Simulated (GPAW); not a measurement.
Input of a GPAW 26.7.0 run:

The input run.py:

```python
from ase.calculators.mixing import SumCalculator
from ase.filters import FrechetCellFilter
from ase.io import read, write
from ase.optimize import BFGS
from dftd3.ase import DFTD3
from gpaw import GPAW, PW, setup_paths

setup_paths.insert(0, '.')

atoms = read('BP.xyz')

calc = GPAW(mode=PW(800),
            xc='BLYP',
            kpts={'size': (10, 10, 10), 'gamma': True},
            occupations={'name': 'fermi-dirac', 'width': 0.05},
            nbands=11,
            convergence={'density': 1e-05, 'forces': 0.0001},
            eigensolver='davidson',
            maxiter=150,
            txt='gpaw.txt')
atoms.calc = SumCalculator([calc, DFTD3(method='blyp', damping='d3bj')])
opt = BFGS(FrechetCellFilter(atoms), trajectory='relax.traj', logfile='-')
done = opt.run(fmax=0.02, steps=40)
calc.write('gs.gpw')
write('result.traj', atoms)
print('Converged:', done)
print('Cell:', atoms.cell.cellpar().round(4))
print('Volume:', round(atoms.get_volume(), 4))
print(atoms.get_scaled_positions().round(5))
```

Contents of BP.xyz:

```xyz
2
Lattice="0.0000000000 2.2690000000 2.2690000000 2.2690000000 0.0000000000 2.2690000000 2.2690000000 2.2690000000 0.0000000000" Properties=species:S:1:pos:R:3 pbc="T T T"
P      3.4035000000      3.4035000000      3.4035000000
B      0.0000000000      0.0000000000      0.0000000000
```

Potentials or basis: PAW data sets generated in the run's folder for this functional, pw.

Command:

```bash
$ gpaw-setup -f BLYP B P
$ OMP_NUM_THREADS=1 python run.py
```

Estimate the dispersion energy per atom.

-0.700 eV.

Estimate the space group after relaxing (to 0.05 Å).

F-43m (No. 216).

Predict the band gap on the k mesh.

1.49 eV, indirect (least direct gap 3.59 eV).

What does it give for the relaxed cell?

a = 3.187 Å, b = 3.187 Å, c = 3.187 Å, α = 60.00°, β = 60.00°, γ = 60.00°.

Step by step:
| step | energy change (eV) | largest force (eV/Å) | pressure (GPa) | volume (Å³) |
| --- | --- | --- | --- | --- |
| 1 | 0.0000 | 0.0000 | -3.27 | 23.36 |
| 2 | -0.0020 | 0.0000 | -2.47 | 23.24 |
| 3 | -0.0045 | 0.0000 | 0.05 | 22.89 |

Caveat: the real-space grid changes only in steps as the cell moves. A k mesh can miss the band edges.

Run time: the BLYP+D3(BJ) cell relaxation behind this (2 atoms in its input) needed 35 s of wall time on one thread of Arm Neoverse V1. The host was shared with other jobs, which can slow a run.
